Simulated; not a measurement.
**Rh on a Si site + Si on a Rh site in EuSi3Rh**

Computed with a plane-wave PAW code (scalar-relativistic, PAW set soft_2): PBE, collinear spin, 420 eV cutoff, k-mesh 4×4×2 shifted by half a step.

The relaxed host crystal (no gap at this level of theory):

```xyz
5
Lattice="-2.1093 2.1093 4.9495 2.1093 -2.1093 4.9495 2.1093 2.1093 -4.9495" Properties=species:S:1:pos:R:3 pbc="T T T"
Eu    0.0000    0.0000    0.0152
Rh    0.0000    0.0000    6.4791
Si    0.0000    0.0000    4.1040
Si    2.1093    0.0000    2.6102
Si    0.0000    2.1093    2.6102
```

Supercell of 20 atoms, rows of the matrix [[-1,1,0],[-1,-1,-2],[-1,-1,0]] times the cell vectors; Rh on a Si site at (0.415, 0.415, 0.000); Si on a Rh site at (0.655, 0.655, 0.000) in fractions of the cell above. Atoms are relaxed at the host's cell, from a start shaken by 0.03 Å near the defect.

**Question.** How does the lattice relax around the defect?

**Answer.** Distances from the Rh atom (Å), by shell of the perfect crystal:

```csv
shell,perfect crystal,"relaxed, charge 0"
1 Si,2.38,2.40
4 Si,2.58,2.46
```

| charge | moment of the cell (μB) | gap of the cell on the mesh (eV) |
| --- | --- | --- |
| 0 | 26.81 | 0.00 |

At charge 0 the unpaired electrons sit on atoms with moments (μB): 4 Eu of 6.61.

Formation energy of the neutral defect: 0.86 eV; no atoms are exchanged with the outside, so it hangs on no chemical potential.

Caveats: 4f shell without a U, which puts 4f levels too near the Fermi level; open f or d shells may hold a state above the lowest; small supercell, so energies and levels can be off by tenths of an eV; one random start near the defect, so other minima are possible.

Wall time of the runs, where recorded: PBE single point (20 atoms), 17 s; PBE cell relaxation (5 atoms), 87 s; PBE relaxation (20 atoms), 6 min. They ran on 8 threads of Arm Neoverse V1. Launch command: `dft run input.yaml --threads 8 --pin off --max-ram 14336MiB --backend cpu --events-out ev --progress --plain --runs-dir out`. Each time covers all that its run computed. The machines were shared with other jobs. The program was a development build.
